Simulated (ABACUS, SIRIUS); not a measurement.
Given: the input of a run of SIRIUS 7.12.0 on MnSe. Atoms were shifted at random by some hundredths of an Å from the given cell, which wasn't relaxed again for these runs. 

Contents of sirius.json:

```json
{
  "control": {
    "processing_unit": "cpu",
    "verbosity": 2,
    "num_bands_to_print": 24,
    "print_forces": true,
    "print_stress": true
  },
  "parameters": {
    "electronic_structure_method": "pseudopotential",
    "xc_functionals": ["XC_GGA_X_PBE_SOL", "XC_GGA_C_PBE_SOL"],
    "gk_cutoff": 9.8,
    "pw_cutoff": 19.6,
    "ngridk": [8, 8, 8],
    "shiftk": [0, 0, 0],
    "smearing": "fermi_dirac",
    "smearing_width": 0.0018374661,
    "num_bands": 24,
    "num_mag_dims": 1,
    "num_dft_iter": 100,
    "energy_tol": 1e-08,
    "density_tol": 1e-06
  },
  "iterative_solver": {
    "type": "davidson",
    "min_tolerance": 1e-10
  },
  "mixer": {
    "type": "anderson",
    "beta": 0.5,
    "max_history": 8
  },
  "settings": {
    "tol_ne": 1e-10,
    "pseudo_grid_cutoff": 6.5,
    "smooth_initial_mag": true
  },
  "unit_cell": {
    "lattice_vectors": [
      [0.0, 0.707106781187, 0.707106781187],
      [0.707106781187, 0.0, 0.707106781187],
      [0.707106781187, 0.707106781187, 0.0]
    ],
    "lattice_vectors_scale": 7.7769060755,
    "atom_coordinate_units": "lattice",
    "atom_types": ["Se", "Mn"],
    "atom_files": {
      "Mn": "Mn.json",
      "Se": "Se.json"
    },
    "atoms": {
      "Se": [
        [0.740457, 0.764111, 0.753285, 0.0, 0.0, 0.0]
      ],
      "Mn": [
        [-0.017228, 0.002221, 0.016375, 0.0, 0.0, 4.0]
      ]
    }
  }
}
```

Potentials or basis: PseudoDojo 0.4.1 PBEsol standard (scalar relativistic).

Run with:

```bash
$ upf_to_json Mn.upf
$ upf_to_json Se.upf
$ OMP_NUM_THREADS=4 sirius.scf --input=sirius.json --output=out.json --task=0
```

Translate it to ABACUS 3.10.1. Potentials or basis there: PseudoDojo NC SR 0.4.1 PBEsol standard, plane waves, cutoff 1320 eV.

As run (cutoffs and basis follow the program's own potentials, and thresholds, step limits or extra output files can differ):

Contents of INPUT:

```
INPUT_PARAMETERS
suffix              MnSe
calculation         scf
basis_type          pw
pseudo_dir          ./
symmetry            1
dft_functional      pbesol
ecutwfc             97
pseudo_rcut         7
nspin               2
nbands              22
ks_solver           dav
smearing_method     fd
smearing_sigma      0.00367493
scf_thr             1e-08
scf_nmax            100
mixing_type         broyden
mixing_beta         0.4
cal_force           1
cal_stress          1
kpar                4
```

File STRU:

```
ATOMIC_SPECIES
Se 78.9710 Se.upf
Mn 54.9380 Mn.upf

LATTICE_CONSTANT
1.8897261246

LATTICE_VECTORS
0.0000000000 2.9100000000 2.9100000000
2.9100000000 0.0000000000 2.9100000000
2.9100000000 2.9100000000 0.0000000000

ATOMIC_POSITIONS
Direct

Se
0.0
1
0.7404570000 0.7641110000 0.7532850000 1 1 1 mag 0

Mn
0.0
1
-0.0172280000 0.0022210000 0.0163750000 1 1 1 mag 4
```

KPT

```
K_POINTS
0
Gamma
8 8 8 0 0 0
```

Potentials or basis: PseudoDojo NC SR 0.4.1 PBEsol standard, plane waves.

The run is started by

```bash
$ OMP_NUM_THREADS=1 mpirun -np 4 abacus > log
```

Both were run:

|  | SIRIUS | ABACUS |
| --- | --- | --- |
| Pressure | 0.0 GPa | 0.0 GPa |
| Largest force | 0.316 eV/Å | 0.316 eV/Å |
| Net moment | 4.89 μB per cell | 4.89 μB per cell |
| Absolute moment | 4.89 μB per cell | 4.89 μB per cell |

The magnetic state is the one that the start led to; the real crystal's order can differ.

Pressure is positive in compression.

Wall-clock times with 2 atoms in the input: PBEsol single point in ABACUS, 7.1 min on 4 MPI ranks of Intel Xeon Platinum 8259CL (Skylake/Cascade Lake). Time covers all that its run computed. The hosts were shared with other jobs.
